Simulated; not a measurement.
## An elastic constant from a strain scan in AlGaN₂

These are results of DFT PBE, scalar-relativistic, plane waves, PAW, not measurements. Cutoff 420 eV, Γ-centred 12×12×6 k-points, Gaussian smearing of 0.05 eV. No spin polarisation. Energies are free energies at this smearing, counted from the undisturbed cell; pressure is positive in compression.

The starting cell (relaxed at this level; it needn't be the usual structure):

```yaml
crystal:
  lattice:
    - [3.17222, 0.00000, 0.00000]
    - [-1.58611, 2.74722, 0.00000]
    - [0.00000, 0.00000, 5.14278]
  atoms:
    - { symbol: Al, position: [0.00000, 0.00000, 0.99930] }
    - { symbol: Ga, position: [0.66667, 0.33333, 0.49727] }
    - { symbol: N, position: [0.66667, 0.33333, 0.11166] }
    - { symbol: N, position: [0.00000, 0.00000, 0.62817] }
```

The cell is strained by ε times the Voigt pattern (0, 0, 0, 0, 0, 1) (xx, yy, zz, yz, xz, xy; engineering shear) with fractional coordinates fixed. The cell holds 4 atoms in V0 = 44.82 Å³. The stress column is τ = (1/V0) dE/dε, got from the stress tensor σ (compression positive) at each point as −det(1 + εP) σ : P(1 + εP)⁻¹, with P the pattern as a tensor.

| ε | ΔE (meV/atom) | τ (GPa) |
| --- | --- | --- |
| -0.0350 | 6.670 | -5.456 |
| -0.0300 | 4.893 | -4.675 |
| -0.0250 | 3.400 | -3.895 |
| -0.0200 | 2.174 | -3.115 |
| -0.0150 | 1.227 | -2.335 |
| -0.0100 | 0.540 | -1.557 |
| -0.0050 | 0.136 | -0.778 |
| 0.0000 | 0.000 | 0.000 |
| 0.0050 | 0.136 | 0.778 |
| 0.0100 | 0.540 | 1.557 |
| 0.0150 | 1.227 | 2.335 |
| 0.0200 | 2.174 | 3.115 |
| 0.0250 | 3.400 | 3.895 |
| 0.0300 | 4.893 | 4.675 |
| 0.0350 | 6.670 | 5.456 |
| 0.0400 | ? | ? |

Q: Which combination of elastic constants does this scan measure, and how large is it?

A: For small ε, τ = τ0 + Kε with K = pᵀCp, which for this pattern is C66 in the Cartesian frame shown. The parabola through τ at ε = -0.0050, 0 and 0.0050 has slope K = 156 GPa at zero. The energies per cell, E = NΔE, of the same two points give K = 2[E(ε₊)/ε₊ − E(ε₋)/ε₋]/[(ε₊ − ε₋)V0] = 156 GPa, in agreement. These are clamped-ion values.

Q: Predict the withheld row at ε = 0.0400 from the harmonic law, and compare.

A: ΔE = V0(τ0 ε + Kε²/2)/N = 8.706 meV/atom and τ = 6.22 GPa. The calculation gives 8.715 meV/atom and 6.24 GPa, a miss of 0.01 meV/atom at most, so the harmonic law still holds here.

Forces appear on the atoms along this scan, and letting them relax would lower the energy and soften the response.

Cost: 9 runs of about 2.1 core-minutes in all, on Intel Xeon 6975P-C (Granite Rapids) (shared hosts).